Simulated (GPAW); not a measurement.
# ZnAg (Pm-3m) in GPAW: single point with PBE

Aim: the single point of ZnAg with PBE.

Program: GPAW 26.7.0. These are calculated values, not measurements. Logs are shortened: lines on timing, memory, paths and dates and some standing lists are left out, and cuts for length are marked. The log counts tension as positive stress, the text compression.

## Step 1: The crystal as given

It takes space group Pm-3m (No. 221, cubic). The conventional cell has a = 3.156 Å, b = 3.156 Å, c = 3.156 Å, α = 90.00°, β = 90.00°, γ = 90.00°. Ag (site symmetry m-3m) is surrounded by 8 Zn at 2.73 Å. Around Zn (site symmetry m-3m) lie 8 Ag at 2.73 Å.

## Step 2: Single point, PBE

Contents of run.py:

```python
from ase.io import read
from gpaw import PW
from gpaw.dft import DFT

atoms = read('POSCAR')

dft = DFT(atoms,
          mode=PW(600),
          xc='PBE',
          kpts={'size': (8, 8, 8), 'gamma': True},
          occupations={'name': 'fermi-dirac', 'width': 0.05},
          nbands=26,
          convergence={'density': 1e-05, 'energy': 1e-05},
          maxiter=150,
          txt='gpaw.txt')
print(f'Energy: {dft.calculate_energy():.6f} eV')
print('Forces (eV/A):')
print(dft.calculate_forces().round(4))
print('Stress (eV/A^3):', dft.calculate_stress().round(6))
dft.write_gpw_file('gs.gpw')
```

Contents of POSCAR:

```
ZnAg
1.0
    3.1560000000      0.0000000000      0.0000000000
    0.0000000000      3.1560000000      0.0000000000
    0.0000000000      0.0000000000      3.1560000000
Ag Zn
1 1
Direct
    0.0000000000      0.0000000000      0.0000000000
    0.5000000000      0.5000000000      0.5000000000
```

Potentials or basis: GPAW PAW data sets (gpaw-data 1.2.1), pw.

Run with:

```sh
> OMP_NUM_THREADS=1 python run.py
```

gpaw.txt:

```text
Diagonalizing LCAO Hamiltonian
Converting LCAO to pw mode
   .-------.
  /|       |
 * |       |
 | |  Zn   |
 | .-------.
 |/       /
 Ag------*

Atoms  # Å, Bohr magnetons
|   | symbol |        x |        y |        z |    initial magnetic moments |
|---|--------|----------|----------|----------|-----------------------------|
| 0 |     Ag | 0.000000 | 0.000000 | 0.000000 | ( 0.0000,  0.0000,  0.0000) |
| 1 |     Zn | 1.578000 | 1.578000 | 1.578000 | ( 0.0000,  0.0000,  0.0000) |

Unit cell  # Å
| periodic |        x |        y |        z |  lengths |    angles |
|----------|----------|----------|----------|----------|-----------|
|      yes | 3.156000 | 0.000000 | 0.000000 | 3.156000 | 90.000000 |
|      yes | 0.000000 | 3.156000 | 0.000000 | 3.156000 | 90.000000 |
|      yes | 0.000000 | 0.000000 | 3.156000 | 3.156000 | 90.000000 |

Number of symmetries: 48
Symmetry operations  # r_c * U_cc + t_c -> r_c
|    | kind |            matrix            |
|----|------|------------------------------|
|  0 |  E   |  1, 0, 0,  0, 1, 0,  0, 0, 1 |
|  1 |  σ   |  1, 0, 0,  0, 1, 0,  0, 0,-1 |
|  2 |  σ   |  1, 0, 0,  0, 0, 1,  0, 1, 0 |
|  3 |  C4  |  1, 0, 0,  0, 0, 1,  0,-1, 0 |
|  4 |  C4  |  1, 0, 0,  0, 0,-1,  0, 1, 0 |
|  5 |  σ   |  1, 0, 0,  0, 0,-1,  0,-1, 0 |
|  6 |  σ   |  1, 0, 0,  0,-1, 0,  0, 0, 1 |
|  7 |  C2  |  1, 0, 0,  0,-1, 0,  0, 0,-1 |
|  8 |  σ   |  0, 1, 0,  1, 0, 0,  0, 0, 1 |
|  9 |  C2  |  0, 1, 0,  1, 0, 0,  0, 0,-1 |
| 10 |  C3  |  0, 1, 0,  0, 0, 1,  1, 0, 0 |
| 11 |  S6  |  0, 1, 0,  0, 0, 1, -1, 0, 0 |
| 12 |  S6  |  0, 1, 0,  0, 0,-1,  1, 0, 0 |
| 13 |  C3  |  0, 1, 0,  0, 0,-1, -1, 0, 0 |
| 14 |  C4  |  0, 1, 0, -1, 0, 0,  0, 0, 1 |
| 15 |  S4  |  0, 1, 0, -1, 0, 0,  0, 0,-1 |
| 16 |  C3  |  0, 0, 1,  1, 0, 0,  0, 1, 0 |
| 17 |  S6  |  0, 0, 1,  1, 0, 0,  0,-1, 0 |
| 18 |  σ   |  0, 0, 1,  0, 1, 0,  1, 0, 0 |
| 19 |  C4  |  0, 0, 1,  0, 1, 0, -1, 0, 0 |
| 20 |  C2  |  0, 0, 1,  0,-1, 0,  1, 0, 0 |
| 21 |  S4  |  0, 0, 1,  0,-1, 0, -1, 0, 0 |
| 22 |  S6  |  0, 0, 1, -1, 0, 0,  0, 1, 0 |
| 23 |  C3  |  0, 0, 1, -1, 0, 0,  0,-1, 0 |
| 24 |  S6  |  0, 0,-1,  1, 0, 0,  0, 1, 0 |
| 25 |  C3  |  0, 0,-1,  1, 0, 0,  0,-1, 0 |
| 26 |  C4  |  0, 0,-1,  0, 1, 0,  1, 0, 0 |
| 27 |  σ   |  0, 0,-1,  0, 1, 0, -1, 0, 0 |
| 28 |  S4  |  0, 0,-1,  0,-1, 0,  1, 0, 0 |
| 29 |  C2  |  0, 0,-1,  0,-1, 0, -1, 0, 0 |
| 30 |  C3  |  0, 0,-1, -1, 0, 0,  0, 1, 0 |
| 31 |  S6  |  0, 0,-1, -1, 0, 0,  0,-1, 0 |
| 32 |  C4  |  0,-1, 0,  1, 0, 0,  0, 0, 1 |
| 33 |  S4  |  0,-1, 0,  1, 0, 0,  0, 0,-1 |
| 34 |  S6  |  0,-1, 0,  0, 0, 1,  1, 0, 0 |
| 35 |  C3  |  0,-1, 0,  0, 0, 1, -1, 0, 0 |
| 36 |  C3  |  0,-1, 0,  0, 0,-1,  1, 0, 0 |
| 37 |  S6  |  0,-1, 0,  0, 0,-1, -1, 0, 0 |
| 38 |  σ   |  0,-1, 0, -1, 0, 0,  0, 0, 1 |
| 39 |  C2  |  0,-1, 0, -1, 0, 0,  0, 0,-1 |
| 40 |  σ   | -1, 0, 0,  0, 1, 0,  0, 0, 1 |
| 41 |  C2  | -1, 0, 0,  0, 1, 0,  0, 0,-1 |
| 42 |  C2  | -1, 0, 0,  0, 0, 1,  0, 1, 0 |
| 43 |  S4  | -1, 0, 0,  0, 0, 1,  0,-1, 0 |
| 44 |  S4  | -1, 0, 0,  0, 0,-1,  0, 1, 0 |
| 45 |  C2  | -1, 0, 0,  0, 0,-1,  0,-1, 0 |
| 46 |  C2  | -1, 0, 0,  0,-1, 0,  0, 0, 1 |
| 47 |  i   | -1, 0, 0,  0,-1, 0,  0, 0,-1 |

BZ-sampling:
  Number of BZ points: 512
  Number of IBZ points: 35

  Monkhorst-Pack size: [8, 8, 8]
  Monkhorst-Pack shift: [0.0625, 0.0625, 0.0625]

K-points  # in reciprocal-cell coordinates
|     |                                coordinates |     weight |
|-----|--------------------------------------------|------------|
|   0 | (  0.00000000,   0.00000000,   0.00000000) | 0.00195312 |
|   1 | (  0.12500000,   0.00000000,   0.00000000) | 0.01171875 |
|   2 | (  0.12500000,   0.12500000,   0.00000000) | 0.02343750 |
|   3 | (  0.12500000,   0.12500000,   0.12500000) | 0.01562500 |
|   4 | (  0.25000000,   0.00000000,   0.00000000) | 0.01171875 |
|   5 | (  0.25000000,   0.12500000,   0.00000000) | 0.04687500 |
|   6 | (  0.25000000,   0.12500000,   0.12500000) | 0.04687500 |
|   7 | (  0.25000000,   0.25000000,   0.00000000) | 0.02343750 |
|   8 | (  0.25000000,   0.25000000,   0.12500000) | 0.04687500 |
|   9 | (  0.25000000,   0.25000000,   0.25000000) | 0.01562500 |
| ... |                                            |            |
|  34 | (  0.50000000,   0.50000000,   0.50000000) | 0.00195312 |

Plane wave coefficients: 1064
Cutoff: 600.0 eV

Spin-components: 1 (collinear spins)
Bands:           26
Projectors:      12
Spin-degeneracy: 2
Datatype:        complex128

Density:
  Valence electrons: 29.0
  Components: 1
  Grid points: [18 18 18]
  Charge: 0.0  # |e|

Potential:
  Grid points: [18 18 18]

species:
  Ag:
    name:    Silver
    Z:       47.0
    valence: 17
    core:    30
    charge:  0.0  # [|e|]
    compensation charges:
      type: gauss
      rc: 0.40  # [Å]
      lmax: 2
    cutoffs:
      filter: 2.35  # [Å]
      core: 2.19  # [Å]
    projectors
    | kind |    occ | energy [eV] | rcut [Å] |
    |------|--------|-------------|----------|
    |   5s |  1.000 |      -4.401 |    1.286 |
    |   4p |  6.000 |     -58.577 |    1.328 |
    |   5p |  0.000 |      -0.738 |    1.328 |
    |   4d | 10.000 |      -7.446 |    1.180 |
    |    s |        |      22.811 |    1.286 |
    |    d |        |      19.766 |    1.180 |

    Using partial waves for Ag as LCAO basis

  Zn:
    name:    Zinc
    Z:       30.0
    valence: 12
    core:    18
    charge:  0.0  # [|e|]
    compensation charges:
      type: gauss
      rc: 0.37  # [Å]
      lmax: 2
    cutoffs:
      filter: 2.14  # [Å]
      core: 2.28  # [Å]
    projectors
    | kind |    occ | energy [eV] | rcut [Å] |
    |------|--------|-------------|----------|
    |   4s |  2.000 |      -5.977 |    1.286 |
    |   4p |  0.000 |      -1.117 |    1.270 |
    |   3d | 10.000 |     -10.142 |    1.180 |
    |    s |        |      21.234 |    1.286 |
    |    p |        |      26.095 |    1.270 |
    |    d |        |      17.070 |    1.180 |

    Using partial waves for Zn as LCAO basis

Reference energy: -193459.153007  # eV

eigensolver:
  PPCG
  Converge bands: occupied
  niter=2

density mixing:
  MSR1-Mixer
  Pratt-step length: 0.05
  Maximum mixing coefficient: 0.75
  Old densities: 10
  SVD Regularization: 0.005
  Good broyden scale: 1.0
  Trust region scale: 1.0
  Backstep threshold: 4.0
  History deletion threshold: 6.0
  Fourier metric: weight=20.0, sigma=0.015

occupation numbers:
  Fermi-Dirac:
    width: 0.0500  # eV

poisson solver:
  ecut: 4800.0  # eV

xc functional:
  name: PBE with 2 nearest neighbor stencil

convergence criteria:
- Maximum integral of absolute [dens]ity change: 1e-05 electrons / valence electron
- Maximum [total energy] change in last 3 cyles: 1e-05 eV / valence electron
- Maximum integral of absolute [eigenst]ate change: 4e-08 eV^2 / valence electron
maximum number of iterations: 150

SCF iterations
|iter     | |      energy | eigst |  dens |
|---------|-|-------------|-------|-------|
|iter:   1| |   -4.580155 | -0.10 |       |
|iter:   2| |   -4.464909 | -2.99 | -1.31 |
|iter:   3| |   -4.168659 | -2.16 | -1.36 |
|iter:   4| |   -4.165770 | -3.52 | -1.92 |
|iter:   5| |   -4.165655 | -3.42 | -2.23 |
|iter:   6| |   -4.165656c| -5.36 | -3.39 |
|iter:   7| |   -4.165669c| -5.98 | -3.74 |
|iter:   8| |   -4.165672c| -6.59 | -4.12 |
|iter:   9| |   -4.165672c| -7.44c| -4.75 |
|iter:  10| |   -4.165672c| -8.10c| -5.03c|
SCF steps: 10
Energy contributions relative to reference atoms: (reference = -193459.153007)

Energy contributions:
  Kinetic:          -1.467794
  Coulomb:           1.884942
  Zero:              0.180959
  External:          0.000000
  Xc:               -4.762466
  Entropy:          -0.002628
  Spinorbit:         0.000000
  ----------------------------
  Free energy:      -4.166986
  Extrapolated:     -4.165672

Forces  # eV/Ang
|        x |        y |        z |
|----------|----------|----------|
| -0.00000 | -0.00000 | -0.00000 |  # Ag   0
|  0.00000 |  0.00000 |  0.00000 |  # Zn   1

Stress tensor  # eV/Ang^3
|         x |         y |         z |
|-----------|-----------|-----------|
| -0.016072 |  0.000000 |  0.000000 |
|  0.000000 | -0.016072 |  0.000000 |
|  0.000000 |  0.000000 | -0.016072 |

Writing to gs.gpw (mode='')

  __  _  _
 | _ |_)|_||  |
 |__||  | ||/\| - 26.7.0

Input parameters:
  mode=PW(ecut=600.0),
  convergence={'density': 1e-05, 'energy': 1e-05},
  kpts=MonkhorstPack(size=(8, 8, 8), gamma=True),
  maxiter=150,
  nbands=26,
  occupations=Occupations(name='fermi-dirac', width=0.05),
  xc=XC(name='PBE')
# Writing to gs.gpw (mode='')
```

Run time: 32 s. Hardware: 1 thread of Arm Neoverse N1, shared host; peak memory 0.15 GiB.

Results:

| Item | Value |
| --- | --- |
| Free energy | -4.1670 eV |
| Pressure | 2.6 GPa |
| Band gap on the k mesh | none (metal or under the smearing width) |

## Step 3: For comparison

An earlier run on the cell as given: functional PBE; potentials or basis GPAW PAW data sets (gpaw-data 1.2.1); cutoff 600 eV; basis pw; k mesh 8 × 8 × 8; occupations fermi-dirac, width 0.05 eV; no spin polarisation.

* Pressure: 2.6 GPa
* Band gap on the k mesh: none (metal or under the smearing width)
